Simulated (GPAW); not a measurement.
# ScAg (Pm-3m) in GPAW: convergence with k mesh

Aim: find how far k mesh must go before the results for ScAg settle, at PBE. This setting moves, with any that are tied to it; all else stays.

Everything below comes from runs of GPAW 26.7.0. Logs are shortened: lines on timing, memory, paths and dates and some standing lists are left out, and cuts for length are marked. The log counts tension as positive stress, the text compression.

**1. The crystal as given**

It takes space group Pm-3m (No. 221, cubic). The conventional cell has a = 3.412 Å, b = 3.412 Å, c = 3.412 Å, α = 90.00°, β = 90.00°, γ = 90.00°. Ag (site symmetry m-3m) has 8 Sc at 2.95 Å as nearest neighbours. Sc (site symmetry m-3m) is surrounded by 8 Ag at 2.95 Å.

**2. With k mesh 2 × 2 × 2**

run.py reads:

```python
from ase import Atoms
from ase.dft.bandgap import bandgap
from ase.io import write
from ase.units import GPa
from gpaw import GPAW, PW

atoms = Atoms(['Ag', 'Sc'],
              cell=[[3.412, 0.0, 0.0],
                    [0.0, 3.412, 0.0],
                    [0.0, 0.0, 3.412]],
              scaled_positions=[[0.0, 0.0, 0.0],
                                [0.5, 0.5, 0.5]],
              pbc=True)

calc = GPAW(mode=PW(600),
            xc='PBE',
            kpts={'size': (2, 2, 2), 'gamma': True},
            occupations={'name': 'fermi-dirac', 'width': 0.05},
            setups={'Ag': '11'},
            nbands=-13,
            convergence={'density': 1e-05, 'energy': 1e-05},
            maxiter=100,
            txt='gpaw.txt')
atoms.calc = calc
energy = atoms.get_potential_energy()
forces = atoms.get_forces()
stress = atoms.get_stress()
calc.write('gs.gpw')
write('result.traj', atoms)
print(f'Energy: {energy:.6f} eV')
print('Forces (eV/A):')
print(forces.round(4))
print('Stress (GPa):', (stress / GPa).round(3))
print('Fermi level:', round(calc.get_fermi_level(), 4), 'eV')
print(f'Gap: {bandgap(calc)[0]:.4f} eV, direct: {bandgap(calc, direct=True)[0]:.4f} eV')
```

Potentials or basis: GPAW PAW data sets (gpaw-data 1.2.1), other valence, pw.

Run with:

```
> OMP_NUM_THREADS=1 python run.py
```

gpaw.txt:

```text
__  _  _
 | _ |_)|_||  |
 |__||  | ||/\| - 26.7.0

Input parameters:
  mode=PW(ecut=600.0),
  convergence={'density': 1e-05, 'energy': 1e-05},
  kpts=MonkhorstPack(size=(2, 2, 2), gamma=True),
  maxiter=100,
  nbands=-13,
  occupations=Occupations(name='fermi-dirac', width=0.05),
  setups={'Ag': '11'},
  xc=XC(name='PBE')

Diagonalizing LCAO Hamiltonian
Converting LCAO to pw mode
   .-------.
  /|       |
 * |       |
 | |  Sc   |
 | .-------.
 |/       /
 Ag------*

Atoms  # Å, Bohr magnetons
|   | symbol |        x |        y |        z |    initial magnetic moments |
|---|--------|----------|----------|----------|-----------------------------|
| 0 |     Ag | 0.000000 | 0.000000 | 0.000000 | ( 0.0000,  0.0000,  0.0000) |
| 1 |     Sc | 1.706000 | 1.706000 | 1.706000 | ( 0.0000,  0.0000,  0.0000) |

Unit cell  # Å
| periodic |        x |        y |        z |  lengths |    angles |
|----------|----------|----------|----------|----------|-----------|
|      yes | 3.412000 | 0.000000 | 0.000000 | 3.412000 | 90.000000 |
|      yes | 0.000000 | 3.412000 | 0.000000 | 3.412000 | 90.000000 |
|      yes | 0.000000 | 0.000000 | 3.412000 | 3.412000 | 90.000000 |

Number of symmetries: 48
Symmetry operations  # r_c * U_cc + t_c -> r_c
|    | kind |            matrix            |
|----|------|------------------------------|
|  0 |  E   |  1, 0, 0,  0, 1, 0,  0, 0, 1 |
|  1 |  σ   |  1, 0, 0,  0, 1, 0,  0, 0,-1 |
|  2 |  σ   |  1, 0, 0,  0, 0, 1,  0, 1, 0 |
|  3 |  C4  |  1, 0, 0,  0, 0, 1,  0,-1, 0 |
|  4 |  C4  |  1, 0, 0,  0, 0,-1,  0, 1, 0 |
|  5 |  σ   |  1, 0, 0,  0, 0,-1,  0,-1, 0 |
|  6 |  σ   |  1, 0, 0,  0,-1, 0,  0, 0, 1 |
|  7 |  C2  |  1, 0, 0,  0,-1, 0,  0, 0,-1 |
|  8 |  σ   |  0, 1, 0,  1, 0, 0,  0, 0, 1 |
|  9 |  C2  |  0, 1, 0,  1, 0, 0,  0, 0,-1 |
| 10 |  C3  |  0, 1, 0,  0, 0, 1,  1, 0, 0 |
| 11 |  S6  |  0, 1, 0,  0, 0, 1, -1, 0, 0 |
| 12 |  S6  |  0, 1, 0,  0, 0,-1,  1, 0, 0 |
| 13 |  C3  |  0, 1, 0,  0, 0,-1, -1, 0, 0 |
| 14 |  C4  |  0, 1, 0, -1, 0, 0,  0, 0, 1 |
| 15 |  S4  |  0, 1, 0, -1, 0, 0,  0, 0,-1 |
| 16 |  C3  |  0, 0, 1,  1, 0, 0,  0, 1, 0 |
| 17 |  S6  |  0, 0, 1,  1, 0, 0,  0,-1, 0 |
| 18 |  σ   |  0, 0, 1,  0, 1, 0,  1, 0, 0 |
| 19 |  C4  |  0, 0, 1,  0, 1, 0, -1, 0, 0 |
| 20 |  C2  |  0, 0, 1,  0,-1, 0,  1, 0, 0 |
| 21 |  S4  |  0, 0, 1,  0,-1, 0, -1, 0, 0 |
| 22 |  S6  |  0, 0, 1, -1, 0, 0,  0, 1, 0 |
| 23 |  C3  |  0, 0, 1, -1, 0, 0,  0,-1, 0 |
| 24 |  S6  |  0, 0,-1,  1, 0, 0,  0, 1, 0 |
| 25 |  C3  |  0, 0,-1,  1, 0, 0,  0,-1, 0 |
| 26 |  C4  |  0, 0,-1,  0, 1, 0,  1, 0, 0 |
| 27 |  σ   |  0, 0,-1,  0, 1, 0, -1, 0, 0 |
| 28 |  S4  |  0, 0,-1,  0,-1, 0,  1, 0, 0 |
| 29 |  C2  |  0, 0,-1,  0,-1, 0, -1, 0, 0 |
| 30 |  C3  |  0, 0,-1, -1, 0, 0,  0, 1, 0 |
| 31 |  S6  |  0, 0,-1, -1, 0, 0,  0,-1, 0 |
| 32 |  C4  |  0,-1, 0,  1, 0, 0,  0, 0, 1 |
| 33 |  S4  |  0,-1, 0,  1, 0, 0,  0, 0,-1 |
| 34 |  S6  |  0,-1, 0,  0, 0, 1,  1, 0, 0 |
| 35 |  C3  |  0,-1, 0,  0, 0, 1, -1, 0, 0 |
| 36 |  C3  |  0,-1, 0,  0, 0,-1,  1, 0, 0 |
| 37 |  S6  |  0,-1, 0,  0, 0,-1, -1, 0, 0 |
| 38 |  σ   |  0,-1, 0, -1, 0, 0,  0, 0, 1 |
| 39 |  C2  |  0,-1, 0, -1, 0, 0,  0, 0,-1 |
| 40 |  σ   | -1, 0, 0,  0, 1, 0,  0, 0, 1 |
| 41 |  C2  | -1, 0, 0,  0, 1, 0,  0, 0,-1 |
| 42 |  C2  | -1, 0, 0,  0, 0, 1,  0, 1, 0 |
| 43 |  S4  | -1, 0, 0,  0, 0, 1,  0,-1, 0 |
| 44 |  S4  | -1, 0, 0,  0, 0,-1,  0, 1, 0 |
| 45 |  C2  | -1, 0, 0,  0, 0,-1,  0,-1, 0 |
| 46 |  C2  | -1, 0, 0,  0,-1, 0,  0, 0, 1 |
| 47 |  i   | -1, 0, 0,  0,-1, 0,  0, 0,-1 |

BZ-sampling:
  Number of BZ points: 8
  Number of IBZ points: 4

  Monkhorst-Pack size: [2, 2, 2]
  Monkhorst-Pack shift: [0.25, 0.25, 0.25]

K-points  # in reciprocal-cell coordinates
|   |                                coordinates |     weight |
|---|--------------------------------------------|------------|
| 0 | (  0.00000000,   0.00000000,   0.00000000) | 0.12500000 |
| 1 | (  0.50000000,   0.00000000,   0.00000000) | 0.37500000 |
| 2 | (  0.50000000,   0.50000000,   0.00000000) | 0.37500000 |
| 3 | (  0.50000000,   0.50000000,   0.50000000) | 0.12500000 |

Plane wave coefficients: 1357
Cutoff: 600.0 eV

Spin-components: 1 (collinear spins)
Bands:           24
Projectors:      12
Spin-degeneracy: 2
Datatype:        complex128

Parallelization:
  kpt:    1
  domain: 1
  band:   1

Density:
  Valence electrons: 22.0
  Components: 1
  Grid points: [20 20 20]
  Charge: 0.0  # |e|

Potential:
  Grid points: [20 20 20]

species:
  Ag:
    name:    Silver
    Z:       47.0
    valence: 11
    core:    36
    charge:  0.0  # [|e|]
    compensation charges:
      type: gauss
      rc: 0.41  # [Å]
      lmax: 2
    cutoffs:
      filter: 2.31  # [Å]
      core: 2.78  # [Å]
    projectors
    | kind |    occ | energy [eV] | rcut [Å] |
    |------|--------|-------------|----------|
    |   5s |  1.000 |      -4.401 |    1.296 |
    |   5p |  0.000 |      -0.738 |    1.296 |
    |   4d | 10.000 |      -7.446 |    1.296 |
    |    s |        |      22.811 |    1.296 |
    |    p |        |      26.473 |    1.296 |
    |    d |        |      19.766 |    1.296 |

    Using partial waves for Ag as LCAO basis

  Sc:
    name:    Scandium
    Z:       21.0
    valence: 11
    core:    10
    charge:  0.0  # [|e|]
    compensation charges:
      type: gauss
      rc: 0.39  # [Å]
      lmax: 2
    cutoffs:
      filter: 2.14  # [Å]
      core: 1.08  # [Å]
    projectors
    | kind |    occ | energy [eV] | rcut [Å] |
    |------|--------|-------------|----------|
    |   3s |  2.000 |     -55.031 |    1.228 |
    |   4s |  2.000 |      -4.183 |    1.228 |
    |   3p |  6.000 |     -33.625 |    1.281 |
    |   4p |  0.000 |      -1.467 |    1.281 |
    |   3d |  1.000 |      -3.233 |    1.196 |
    |    d |        |      23.979 |    1.196 |

    Using partial waves for Sc as LCAO basis

Reference energy: -165386.709478  # eV

eigensolver:
  PPCG
  Converge bands: occupied
  niter=2

density mixing:
  MSR1-Mixer
  Pratt-step length: 0.05
  Maximum mixing coefficient: 0.75
  Old densities: 10
  SVD Regularization: 0.005
  Good broyden scale: 1.0
  Trust region scale: 1.0
  Backstep threshold: 4.0
  History deletion threshold: 6.0
  Fourier metric: weight=20.0, sigma=0.015

occupation numbers:
  Fermi-Dirac:
    width: 0.0500  # eV

poisson solver:
  ecut: 4800.0  # eV

xc functional:
  name: PBE with 2 nearest neighbor stencil

convergence criteria:
- Maximum integral of absolute [dens]ity change: 1e-05 electrons / valence electron
- Maximum [total energy] change in last 3 cyles: 1e-05 eV / valence electron
- Maximum integral of absolute [eigenst]ate change: 4e-08 eV^2 / valence electron
maximum number of iterations: 100

SCF iterations
|iter     | |      energy | eigst |  dens |
|---------|-|-------------|-------|-------|
|iter:   1| |   -8.500970 | +0.14 |       |
|iter:   2| |   -8.260776 | -1.99 | -1.08 |
|iter:   3| |   -7.665189 | -1.52 | -1.14 |
|iter:   4| |   -7.670908 | -2.47 | -1.75 |
|iter:   5| |   -7.623130 | -3.07 | -1.68 |
|iter:   6| |   -7.637047 | -2.96 | -2.04 |
|iter:   7| |   -7.618190 | -3.57 | -1.78 |
|iter:   8| |   -7.618384 | -5.15 | -3.06 |
|iter:   9| |   -7.618367c| -6.67 | -3.73 |
|iter:  10| |   -7.618348c| -7.17 | -4.05 |
|iter:  11| |   -7.618348c| -7.76c| -5.14c|

Converged in 11 steps
Energy contributions relative to reference atoms: (reference = -165386.709478)

Energy contributions:
  Kinetic:         -12.098633
  Coulomb:          10.491505
  Zero:              0.254297
  External:          0.000000
  Xc:               -6.230294
  Entropy:          -0.070447
  Spinorbit:         0.000000
  ----------------------------
  Free energy:      -7.653572
  Extrapolated:     -7.618348

dipole moment: (-9.584534, -9.584534, -9.584534)  # |e|*Ang

Fermi level: 7.236
Eigenvalues  # (at kpt = [0.000, 0.000, 0.000])
| band index |      eig [eV] | occ [0-2] |
|------------|---------------|-----------|
|          0 |       -42.932 |     2.000 |
|        ... |               |           |
|          2 |       -21.475 |     2.000 |
|          3 |       -21.475 |     2.000 |
|          4 |         0.424 |     2.000 |
|          5 |         1.661 |     2.000 |
|          6 |         1.661 |     2.000 |
|          7 |         2.698 |     2.000 |
[... 8 lines left out ...]
|         16 |        13.639 |     0.000 |
|         17 |        13.639 |     0.000 |
|        ... |               |           |
|         23 |        23.487 |     0.000 |

No gap
No difference between direct/indirect transitions

Forces  # eV/Ang
|       x |       y |       z |
|---------|---------|---------|
| 0.00000 | 0.00000 | 0.00000 |  # Ag   0
| 0.00000 | 0.00000 | 0.00000 |  # Sc   1

Stress tensor  # eV/Ang^3
|         x |         y |         z |
|-----------|-----------|-----------|
| -0.019621 |  0.000000 |  0.000000 |
|  0.000000 | -0.019621 |  0.000000 |
|  0.000000 |  0.000000 | -0.019621 |

# Writing to gs.gpw (mode='')
```

Wall time 4.6 s (1 thread of Arm Neoverse V1, shared host); peak memory 0.14 GiB.

What came out:

```yaml
Free_energy: -7.6536 eV
Pressure: 3.1 GPa
Band_gap_on_the_k_mesh: none (metal or under the smearing width)
```

**3. With k mesh 3 × 3 × 3**

run.py: that of step 2 with these lines changed.

```diff
@@ -16,3 +16,3 @@
             xc='PBE',
-            kpts={'size': (2, 2, 2), 'gamma': True},
+            kpts={'size': (3, 3, 3), 'gamma': True},
             occupations={'name': 'fermi-dirac', 'width': 0.05},
```

Potentials or basis: GPAW PAW data sets (gpaw-data 1.2.1), other valence, pw.

Run with:

```
> OMP_NUM_THREADS=1 python run.py
```

It took 4.5 s on 1 thread of Arm Neoverse V1, shared host; peak memory 0.14 GiB.

Results:

| Item | Value |
| --- | --- |
| Free energy | -7.5370 eV |
| Pressure | 3.1 GPa |
| Band gap on the k mesh | none (metal or under the smearing width) |

**4. With k mesh 4 × 4 × 4**

run.py: that of step 3 with these lines changed.

```diff
@@ -16,3 +16,3 @@
             xc='PBE',
-            kpts={'size': (3, 3, 3), 'gamma': True},
+            kpts={'size': (4, 4, 4), 'gamma': True},
             occupations={'name': 'fermi-dirac', 'width': 0.05},
```

Run with:

```
> OMP_NUM_THREADS=1 python run.py
```

It took 7.2 s on 1 thread of Arm Neoverse V1, shared host; peak memory 0.14 GiB.

Results (log left out):

```
Free energy            : -7.9226 eV
Pressure               : 1.7 GPa
Band gap on the k mesh : none (metal or under the smearing width)
```

**5. With k mesh 5 × 5 × 5**

run.py: that of step 4 with these lines changed.

```diff
@@ -16,3 +16,3 @@
             xc='PBE',
-            kpts={'size': (4, 4, 4), 'gamma': True},
+            kpts={'size': (5, 5, 5), 'gamma': True},
             occupations={'name': 'fermi-dirac', 'width': 0.05},
```

Run with:

```
> OMP_NUM_THREADS=1 python run.py
```

Run time: 7 s. Hardware: 1 thread of Arm Neoverse V1, shared host; peak memory 0.14 GiB.

It converged, with:

```
Free energy            : -7.9730 eV
Pressure               : 1.8 GPa
Band gap on the k mesh : none (metal or under the smearing width)
```

**6. With k mesh 6 × 6 × 6**

run.py: that of step 5 with these lines changed.

```diff
@@ -16,3 +16,3 @@
             xc='PBE',
-            kpts={'size': (5, 5, 5), 'gamma': True},
+            kpts={'size': (6, 6, 6), 'gamma': True},
             occupations={'name': 'fermi-dirac', 'width': 0.05},
```

Potentials or basis: GPAW PAW data sets (gpaw-data 1.2.1), other valence, pw.

Run with:

```
> OMP_NUM_THREADS=1 python run.py
```

It took 11 s on 1 thread of Arm Neoverse V1, shared host; peak memory 0.15 GiB.

Results (log left out):

```
Free energy            : -7.9201 eV
Pressure               : 2.2 GPa
Band gap on the k mesh : none (metal or under the smearing width)
```

**7. With k mesh 7 × 7 × 7**

run.py: that of step 6 with these lines changed.

```diff
@@ -16,3 +16,3 @@
             xc='PBE',
-            kpts={'size': (6, 6, 6), 'gamma': True},
+            kpts={'size': (7, 7, 7), 'gamma': True},
             occupations={'name': 'fermi-dirac', 'width': 0.05},
```

Run with:

```
> OMP_NUM_THREADS=1 python run.py
```

Run time: 11 s. Hardware: 1 thread of Arm Neoverse V1, shared host; peak memory 0.15 GiB.

The run converged. Its results:

```yaml
Free_energy: -7.9232 eV
Pressure: 2.0 GPa
Band_gap_on_the_k_mesh: none (metal or under the smearing width)
```

**8. With k mesh 9 × 9 × 9**

run.py: that of step 7 with these lines changed.

```diff
@@ -16,3 +16,3 @@
             xc='PBE',
-            kpts={'size': (7, 7, 7), 'gamma': True},
+            kpts={'size': (9, 9, 9), 'gamma': True},
             occupations={'name': 'fermi-dirac', 'width': 0.05},
```

Run with:

```
> OMP_NUM_THREADS=1 python run.py
```

Run time: 18 s. Hardware: 1 thread of Arm Neoverse V1, shared host; peak memory 0.16 GiB.

It converged, with:

| Quantity | Value |
| --- | --- |
| Free energy | -7.9406 eV |
| Pressure | 2.1 GPa |
| Band gap on the k mesh | none (metal or under the smearing width) |

**9. With k mesh 10 × 10 × 10**

run.py: that of step 8 with these lines changed.

```diff
@@ -16,3 +16,3 @@
             xc='PBE',
-            kpts={'size': (9, 9, 9), 'gamma': True},
+            kpts={'size': (10, 10, 10), 'gamma': True},
             occupations={'name': 'fermi-dirac', 'width': 0.05},
```

Potentials or basis: GPAW PAW data sets (gpaw-data 1.2.1), other valence, pw.

Run with:

```
> OMP_NUM_THREADS=1 python run.py
```

It took 27 s on 1 thread of Arm Neoverse V1, shared host; peak memory 0.18 GiB.

Results (log left out):

* Free energy: -7.9378 eV
* Pressure: 2.0 GPa
* Band gap on the k mesh: none (metal or under the smearing width)

**10. The series at a glance**

| k mesh | energy less the tightest run, at zero smearing (meV/atom) | pressure (GPa) | SCF cycles | CPU time (s) | peak memory (GiB) |
| --- | --- | --- | --- | --- | --- |
| 2 × 2 × 2 | 156.16 | 3.14 | 11 | 4.6 | 0.14 |
| 3 × 3 × 3 | 211.33 | 3.08 | 10 | 4.5 | 0.14 |
| 4 × 4 × 4 | 13.72 | 1.67 | 10 | 7.2 | 0.14 |
| 5 × 5 × 5 | -17.84 | 1.82 | 10 | 7 | 0.14 |
| 6 × 6 × 6 | 8.89 | 2.22 | 10 | 11 | 0.15 |
| 7 × 7 × 7 | 8.84 | 2.02 | 10 | 11 | 0.15 |
| 9 × 9 × 9 | -1.24 | 2.05 | 10 | 18 | 0.16 |
| 10 × 10 × 10 | 0.00 | 2.05 | 10 | 27 | 0.18 |

Against the tightest run, the pressure stays within 0.1 GPa from 7 × 7 × 7 on. Not settled before the last step: the energy (to 1 meV/atom). Meshes of other sizes hit other points, so gaps and Fermi surfaces needn't settle smoothly. The tightest run that finished is the yardstick and may itself not be fully converged.
